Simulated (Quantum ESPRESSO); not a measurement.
# B2Ru (Pmmn) in Quantum ESPRESSO: band structure with r2SCAN

Aim: the band structure of B2Ru with r2SCAN.

All numbers are computed with Quantum ESPRESSO 7.5; they aren't measurements. Logs are shortened: lines on timing, memory, paths and dates and some standing lists are left out, and cuts for length are marked.

**1. The structure**

It takes space group Pmmn (No. 59, orthorhombic). The conventional cell has a = 2.865 Å, b = 4.645 Å, c = 4.045 Å, α = 90.00°, β = 90.00°, γ = 90.00°. Ru (site symmetry mm2) is surrounded by 8 B at 2.16 to 2.25 Å. Around B (site symmetry m) lie 3 B at 1.77 to 1.90 Å.

**2. Band structure, r2SCAN**

pw.in

```
&CONTROL
  calculation = 'scf'
  prefix = 'pwscf'
  outdir = './tmp'
  pseudo_dir = './pseudo'
  tprnfor = .true.
  tstress = .true.
  disk_io = 'low'
/
&SYSTEM
  ibrav = 0
  celldm(1) = 8
  nat = 6
  ntyp = 2
  ecutwfc = 70
  nbnd = 31
  input_dft = 'r2scan'
  occupations = 'smearing'
  smearing = 'fd'
  degauss = 0.00367493
  nosym = .true.
/
&ELECTRONS
  conv_thr = 1d-08
  electron_maxstep = 120
  mixing_beta = 0.5
/
ATOMIC_SPECIES
Ru   101.0700 Ru_ONCV_PBE-1.2.upf
B     10.8100 B_ONCV_PBE-1.2.upf
CELL_PARAMETERS alat
  0.6767581683816   0.0000000000000   0.0000000000000
  0.0000000000000   1.0972222311108   0.0000000000000
  0.0000000000000   0.0000000000000   0.9554927717639
ATOMIC_POSITIONS crystal
Ru     0.5000000000    0.5000000000    0.1508000000
Ru     0.0000000000    0.0000000000    0.8492000000
B      0.5000000000    0.6910000000    0.6390000000
B      0.5000000000    0.3090000000    0.6390000000
B      0.0000000000    0.1910000000    0.3610000000
B      0.0000000000    0.8090000000    0.3610000000
K_POINTS automatic
9 6 7 0 0 0
```

bands.in

```
&CONTROL
  calculation = 'bands'
  prefix = 'pwscf'
  outdir = './tmp'
  pseudo_dir = './pseudo'
  disk_io = 'low'
  verbosity = 'high'
/
&SYSTEM
  ibrav = 0
  celldm(1) = 8
  nat = 6
  ntyp = 2
  ecutwfc = 70
  nbnd = 31
  input_dft = 'r2scan'
  occupations = 'smearing'
  smearing = 'fd'
  degauss = 0.00367493
  nosym = .true.
/
&ELECTRONS
  conv_thr = 1d-08
  electron_maxstep = 120
  mixing_beta = 0.5
  diago_full_acc = .true.
  startingwfc = 'random'
/
ATOMIC_SPECIES
Ru   101.0700 Ru_ONCV_PBE-1.2.upf
B     10.8100 B_ONCV_PBE-1.2.upf
CELL_PARAMETERS alat
  0.6767581683816   0.0000000000000   0.0000000000000
  0.0000000000000   1.0972222311108   0.0000000000000
  0.0000000000000   0.0000000000000   0.9554927717639
ATOMIC_POSITIONS crystal
Ru     0.5000000000    0.5000000000    0.1508000000
Ru     0.0000000000    0.0000000000    0.8492000000
B      0.5000000000    0.6910000000    0.6390000000
B      0.5000000000    0.3090000000    0.6390000000
B      0.0000000000    0.1910000000    0.3610000000
B      0.0000000000    0.8090000000    0.3610000000
K_POINTS crystal
60
 0.0000000000  0.0000000000  0.0000000000 1
-0.1000000000  0.0000000000  0.0000000000 1
-0.2000000000  0.0000000000  0.0000000000 1
-0.3000000000  0.0000000000  0.0000000000 1
-0.4000000000  0.0000000000  0.0000000000 1
-0.5000000000  0.0000000000  0.0000000000 1
-0.5000000000  0.0000000000 -0.1250000000 1
-0.5000000000  0.0000000000 -0.2500000000 1
-0.5000000000  0.0000000000 -0.3750000000 1
-0.5000000000  0.0000000000 -0.5000000000 1
-0.4166666667  0.0000000000 -0.5000000000 1
-0.3333333333  0.0000000000 -0.5000000000 1
-0.2500000000  0.0000000000 -0.5000000000 1
-0.1666666667  0.0000000000 -0.5000000000 1
-0.0833333333  0.0000000000 -0.5000000000 1
 0.0000000000  0.0000000000 -0.5000000000 1
 0.0000000000  0.0000000000 -0.3750000000 1
 0.0000000000  0.0000000000 -0.2500000000 1
 0.0000000000  0.0000000000 -0.1250000000 1
 0.0000000000  0.0000000000  0.0000000000 1
 0.0000000000 -0.1666666667  0.0000000000 1
 0.0000000000 -0.3333333333  0.0000000000 1
 0.0000000000 -0.5000000000  0.0000000000 1
-0.0833333333 -0.5000000000  0.0000000000 1
-0.1666666667 -0.5000000000  0.0000000000 1
-0.2500000000 -0.5000000000  0.0000000000 1
-0.3333333333 -0.5000000000  0.0000000000 1
-0.4166666667 -0.5000000000  0.0000000000 1
-0.5000000000 -0.5000000000  0.0000000000 1
-0.5000000000 -0.5000000000 -0.1250000000 1
-0.5000000000 -0.5000000000 -0.2500000000 1
-0.5000000000 -0.5000000000 -0.3750000000 1
-0.5000000000 -0.5000000000 -0.5000000000 1
-0.4285714286 -0.5000000000 -0.5000000000 1
-0.3571428571 -0.5000000000 -0.5000000000 1
-0.2857142857 -0.5000000000 -0.5000000000 1
-0.2142857143 -0.5000000000 -0.5000000000 1
-0.1428571429 -0.5000000000 -0.5000000000 1
-0.0714285714 -0.5000000000 -0.5000000000 1
 0.0000000000 -0.5000000000 -0.5000000000 1
 0.0000000000 -0.5000000000 -0.4000000000 1
 0.0000000000 -0.5000000000 -0.3000000000 1
 0.0000000000 -0.5000000000 -0.2000000000 1
 0.0000000000 -0.5000000000 -0.1000000000 1
 0.0000000000 -0.5000000000  0.0000000000 1
 0.0000000000  0.0000000000 -0.5000000000 1
 0.0000000000 -0.1250000000 -0.5000000000 1
 0.0000000000 -0.2500000000 -0.5000000000 1
 0.0000000000 -0.3750000000 -0.5000000000 1
 0.0000000000 -0.5000000000 -0.5000000000 1
-0.5000000000 -0.5000000000  0.0000000000 1
-0.5000000000 -0.3750000000  0.0000000000 1
-0.5000000000 -0.2500000000  0.0000000000 1
-0.5000000000 -0.1250000000  0.0000000000 1
-0.5000000000  0.0000000000  0.0000000000 1
-0.5000000000  0.0000000000 -0.5000000000 1
-0.5000000000 -0.1250000000 -0.5000000000 1
-0.5000000000 -0.2500000000 -0.5000000000 1
-0.5000000000 -0.3750000000 -0.5000000000 1
-0.5000000000 -0.5000000000 -0.5000000000 1
```

Potentials or basis: SG15 PBE 1.2.

The run is started by

```
$ OMP_NUM_THREADS=1 mpirun -n 2 pw.x -nk 2 -in pw.in > pw.out
$ OMP_NUM_THREADS=1 mpirun -n 2 pw.x -nk 2 -in bands.in > bands.out
```

pw.out:

```text
This program is part of the open-source Quantum ESPRESSO suite
     for quantum simulation of materials; please cite
         "P. Giannozzi et al., J. Phys.:Condens. Matter 21 395502 (2009);
         "P. Giannozzi et al., J. Phys.:Condens. Matter 29 465901 (2017);
         "P. Giannozzi et al., J. Chem. Phys. 152 154105 (2020);
     in publications or presentations arising from this work. More details at

     IMPORTANT: XC functional enforced from input :
     Exchange-correlation= R2SCAN
                           (   0   0   0   0   0 497 498)
     Any further DFT definition will be discarded
     Please, verify this is what you really want

     K-points division:     npool     =       2
     Subspace diagonalization in iterative solution of the eigenvalue problem:
     a serial algorithm will be used

     G-vector sticks info
     --------------------
     sticks:   dense  smooth     PW     G-vecs:    dense   smooth      PW
     Sum        1063    1063    307                28731    28731    4601

     Using Slab Decomposition

     bravais-lattice index     =            0
     lattice parameter (alat)  =       8.0000  a.u.
     unit-cell volume          =     363.2666 (a.u.)^3
     number of atoms/cell      =            6
     number of atomic types    =            2
     number of electrons       =        44.00
     number of Kohn-Sham states=           31
     kinetic-energy cutoff     =      70.0000  Ry
     charge density cutoff     =     280.0000  Ry
     scf convergence threshold =      1.0E-08
     mixing beta               =       0.5000
     number of iterations used =            8  plain     mixing
     Exchange-correlation= R2SCAN
                           (   0   0   0   0   0 497 498)

     celldm(1)=   8.000000  celldm(2)=   0.000000  celldm(3)=   0.000000
     celldm(4)=   0.000000  celldm(5)=   0.000000  celldm(6)=   0.000000

     crystal axes: (cart. coord. in units of alat)
               a(1) = (   0.676758   0.000000   0.000000 )
               a(2) = (   0.000000   1.097222   0.000000 )
               a(3) = (   0.000000   0.000000   0.955493 )

     reciprocal axes: (cart. coord. in units 2 pi/alat)
               b(1) = (  1.477633  0.000000  0.000000 )
               b(2) = (  0.000000  0.911392  0.000000 )
               b(3) = (  0.000000  0.000000  1.046580 )

     PseudoPot. # 1 for Ru read from file:
     Ru_ONCV_PBE-1.2.upf
     Pseudo is Norm-conserving, Zval = 16.0
     Generated using ONCVPSP code by D. R. Hamann
     Using radial grid of  602 points,  6 beta functions with:
                l(1) =   0
                l(2) =   0
                l(3) =   1
                l(4) =   1
                l(5) =   2
                l(6) =   2

     PseudoPot. # 2 for B  read from file:
     B_ONCV_PBE-1.2.upf
     Pseudo is Norm-conserving, Zval =  3.0
     Generated using ONCVPSP code by D. R. Hamann
     Using radial grid of  602 points,  4 beta functions with:
                l(1) =   0
                l(2) =   0
                l(3) =   1
                l(4) =   1

     atomic species   valence    mass     pseudopotential
     Ru               16.00   101.07000     Ru( 1.00)
     B                 3.00    10.81000     B ( 1.00)

     No symmetry found

   Cartesian axes

     site n.     atom                  positions (alat units)
         1        Ru     tau(   1) = (   0.3383791   0.5486111   0.1440883  )
         2        Ru     tau(   2) = (   0.0000000   0.0000000   0.8114045  )
         3        B      tau(   3) = (   0.3383791   0.7581806   0.6105599  )
         4        B      tau(   4) = (   0.3383791   0.3390417   0.6105599  )
         5        B      tau(   5) = (   0.0000000   0.2095694   0.3449329  )
         6        B      tau(   6) = (   0.0000000   0.8876528   0.3449329  )

     number of k points=   190  Fermi-Dirac smearing, width (Ry)=  0.0037

     Number of k-points >= 100: set verbosity='high' to print them.

     Dense  grid:    28731 G-vectors     FFT dimensions: (  30,  48,  45)

     WARNING: libxc functional with ID  497 depends
      on external parameters: check the user_guide of
      QE if you need to modify them or to check their
      default values.

     WARNING: libxc functional with ID  498 depends
      on external parameters: check the user_guide of
      QE if you need to modify them or to check their
      default values.

     Initial potential from superposition of free atoms

     starting charge      43.8093, renormalised to      44.0000
     Starting wfcs are random

     Self-consistent Calculation

     iteration #  1     ecut=    70.00 Ry     beta= 0.50
     Davidson diagonalization with overlap
     ethr =  1.00E-02,  avg # of iterations =  9.4

     total energy              =    -399.80372498 Ry
     estimated scf accuracy    <      19.65353705 Ry

     iteration #  2     ecut=    70.00 Ry     beta= 0.50
     Davidson diagonalization with overlap
     ethr =  1.00E-02,  avg # of iterations =  1.0

     total energy              =    -399.73045014 Ry
     estimated scf accuracy    <       3.95762348 Ry

     iteration #  3     ecut=    70.00 Ry     beta= 0.50
     Davidson diagonalization with overlap
     ethr =  8.99E-03,  avg # of iterations =  1.1

     total energy              =    -399.81727379 Ry
     estimated scf accuracy    <       4.60271822 Ry

     iteration #  4     ecut=    70.00 Ry     beta= 0.50
     Davidson diagonalization with overlap
     ethr =  8.99E-03,  avg # of iterations =  1.0

     total energy              =    -400.03846883 Ry
     estimated scf accuracy    <       0.01014018 Ry

     iteration #  5     ecut=    70.00 Ry     beta= 0.50
     Davidson diagonalization with overlap
     c_bands:  1 eigenvalues not converged
     ethr =  2.30E-05,  avg # of iterations =  6.5

     total energy              =    -400.04341392 Ry
     estimated scf accuracy    <       0.00385197 Ry

     iteration #  6     ecut=    70.00 Ry     beta= 0.50
     Davidson diagonalization with overlap
     ethr =  8.75E-06,  avg # of iterations =  1.4

     total energy              =    -400.04339673 Ry
     estimated scf accuracy    <       0.00224540 Ry

     iteration #  7     ecut=    70.00 Ry     beta= 0.50
     Davidson diagonalization with overlap
     ethr =  5.10E-06,  avg # of iterations =  1.3

     total energy              =    -400.04335320 Ry
     estimated scf accuracy    <       0.00139322 Ry

     iteration #  8     ecut=    70.00 Ry     beta= 0.50
     Davidson diagonalization with overlap
     ethr =  3.17E-06,  avg # of iterations =  1.3

     total energy              =    -400.04339480 Ry
     estimated scf accuracy    <       0.00002315 Ry

     iteration #  9     ecut=    70.00 Ry     beta= 0.50
     Davidson diagonalization with overlap
     ethr =  5.26E-08,  avg # of iterations =  2.0

     total energy              =    -400.04339629 Ry
     estimated scf accuracy    <       0.00000156 Ry

     iteration # 10     ecut=    70.00 Ry     beta= 0.50
     Davidson diagonalization with overlap
     ethr =  3.54E-09,  avg # of iterations =  2.2

     total energy              =    -400.04339655 Ry
     estimated scf accuracy    <       0.00000023 Ry

     iteration # 11     ecut=    70.00 Ry     beta= 0.50
     Davidson diagonalization with overlap
     ethr =  5.25E-10,  avg # of iterations =  2.1

     total energy              =    -400.04339657 Ry
     estimated scf accuracy    <       0.00000004 Ry

     iteration # 12     ecut=    70.00 Ry     beta= 0.50
     Davidson diagonalization with overlap
     ethr =  8.28E-11,  avg # of iterations =  2.1

     total energy              =    -400.04339657 Ry
     estimated scf accuracy    <       0.00000002 Ry

     iteration # 13     ecut=    70.00 Ry     beta= 0.50
     Davidson diagonalization with overlap
     ethr =  4.16E-11,  avg # of iterations =  1.0

     End of self-consistent calculation

     Number of k-points >= 100: set verbosity='high' to print the bands.

     the Fermi energy is    17.8518 ev

!    total energy              =    -400.04339657 Ry
     estimated scf accuracy    <          1.9E-09 Ry
     smearing contrib. (-TS)   =      -0.00081635 Ry
     internal energy E=F+TS    =    -400.04258022 Ry

     The total energy is F=E-TS. E is the sum of the following terms:
     one-electron contribution =    -112.21511601 Ry
     hartree contribution      =      81.07484666 Ry
     xc contribution           =     -48.47153283 Ry
     ewald contribution        =    -320.43077804 Ry

     convergence has been achieved in  13 iterations

     Forces acting on atoms (cartesian axes, Ry/au):

     atom    1 type  1   force =     0.00000002    0.00000025    0.02073931
     atom    2 type  1   force =    -0.00000007    0.00000038   -0.02073743
     atom    3 type  2   force =     0.00000000    0.01676823   -0.00434001
     atom    4 type  2   force =    -0.00000006   -0.01676832   -0.00433984
     atom    5 type  2   force =     0.00000000    0.01676795    0.00433892
     atom    6 type  2   force =     0.00000011   -0.01676849    0.00433905

     Total force =     0.045389     Total SCF correction =     0.000066

     Computing stress (Cartesian axis) and pressure

          total   stress  (Ry/bohr**3)                   (kbar)     P=      -25.85
  -0.00023006   0.00000000   0.00000000          -33.84        0.00        0.00
   0.00000000  -0.00006846  -0.00000000            0.00      -10.07       -0.00
   0.00000000  -0.00000000  -0.00022869            0.00       -0.00      -33.64

=------------------------------------------------------------------------------=
   JOB DONE.
=------------------------------------------------------------------------------=
```

Wall time 12 min (2 MPI ranks of Arm Neoverse V1, shared host); peak memory 0.5 GiB.

What came out:

```
Free energy            : -5442.8677 eV
Pressure               : -2.6 GPa
Largest force          : 0.533 eV/Å
Band gap on the k mesh : none (metal or under the smearing width)
```

Forces on the atoms (eV/Å):
```
Ru   0.000  0.000  0.533
Ru   0.000  0.000 -0.533
B    0.000  0.431 -0.112
B    0.000 -0.431 -0.112
B    0.000  0.431  0.112
B    0.000 -0.431  0.112
```

Levels at the corners of the path, in eV from the Fermi level:
| point | band 18 | band 19 | band 20 | band 21 | band 22 | band 23 | band 24 | band 25 | band 26 | band 27 |
| --- | --- | --- | --- | --- | --- | --- | --- | --- | --- | --- |
| Γ | -3.31 | -3.21 | -2.37 | -1.91 | -1.17 | 0.00 | 1.83 | 4.06 | 4.43 | 4.73 |
| X | -5.11 | -2.43 | -2.43 | 0.57 | 0.57 | 1.78 | 1.78 | 1.80 | 1.80 | 6.78 |
| S | -4.50 | -3.18 | -3.18 | -0.21 | -0.21 | -0.13 | -0.13 | 1.16 | 1.16 | 6.40 |
| Y | -3.08 | -2.74 | -2.43 | -2.05 | -2.01 | -0.79 | 0.88 | 3.05 | 4.53 | 4.84 |
| Γ | -3.31 | -3.21 | -2.37 | -1.91 | -1.17 | 0.00 | 1.83 | 4.06 | 4.43 | 4.73 |
| Z | -3.49 | -3.14 | -3.14 | -2.34 | -2.34 | 2.33 | 2.33 | 2.74 | 2.74 | 4.95 |
| U | -3.94 | -3.90 | -3.90 | -0.36 | -0.36 | 1.51 | 1.51 | 3.61 | 3.61 | 5.34 |
| R | -3.72 | -3.33 | -3.33 | -2.56 | -2.56 | 0.99 | 0.99 | 1.15 | 1.15 | 6.05 |
| T | -4.29 | -2.88 | -2.88 | -1.43 | -1.43 | 0.34 | 0.34 | 3.02 | 3.02 | 5.97 |
| Z | -3.49 | -3.14 | -3.14 | -2.34 | -2.34 | 2.33 | 2.33 | 2.74 | 2.74 | 4.95 |
| Y | -3.08 | -2.74 | -2.43 | -2.05 | -2.01 | -0.79 | 0.88 | 3.05 | 4.53 | 4.84 |
| T | -4.29 | -2.88 | -2.88 | -1.43 | -1.43 | 0.34 | 0.34 | 3.02 | 3.02 | 5.97 |
| U | -3.94 | -3.90 | -3.90 | -0.36 | -0.36 | 1.51 | 1.51 | 3.61 | 3.61 | 5.34 |
| X | -5.11 | -2.43 | -2.43 | 0.57 | 0.57 | 1.78 | 1.78 | 1.80 | 1.80 | 6.78 |
| S | -4.50 | -3.18 | -3.18 | -0.21 | -0.21 | -0.13 | -0.13 | 1.16 | 1.16 | 6.40 |
| R | -3.72 | -3.33 | -3.33 | -2.56 | -2.56 | 0.99 | 0.99 | 1.15 | 1.15 | 6.05 |

Caveat: the potentials were made for another functional, which shifts forces and pressure.
